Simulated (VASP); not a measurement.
The numbers below are computed, except where a source is named.
# Does it matter? Electronic algorithm in DFT+U run

In 11 series on 8 materials only this choice changed; each option is compared with the first row's run of the same material. Wanted: pressure within 0.5 GPa; gap within 0.02 eV; site moments within 0.02 μB; forces within 0.01 eV/Å; in other series: energy within 2 meV/atom; gap within 0.02 eV; site moments within 0.02 μB; forces within 0.01 eV/Å.

| Electronic algorithm | Runs | Within half of the tolerance | Further off | No result | Median time against the first row |
|---|---|---|---|---|---|
| Normal | 11 | 11 | 0 | 0 | 1 |
| Fast | 11 | 10 | 0 | 1 | 1.15 |
| All | 11 | 11 | 0 | 0 | 1.23 |
| Damped | 11 | 9 | 0 | 2 | 1.28 |

Times are compared on one kind of processor with the same number of cores, for runs of at least five seconds.

Among the options that agree in at least nine runs of ten, no other saves much time.

No result from «Fast»: EuS (Fm-3m); «Damped»: CoO (I4/mmm), EuS (Fm-3m).

Materials: CoO, CrO₂, EuS, MnF₂, MnO, MnSe, NiI₂, SrVO₃.

Time and hardware: 11 timed runs behind this (inputs of 4 to 10 atoms) took 4.1 min to 2.5 h of wall time each (median 21 min), on 4 MPI ranks of various AMD EPYC and Intel Xeon processors. Launch command: `mpirun -np 4 vasp_std > vasp.out`. The hosts were shared, so the times are rough.
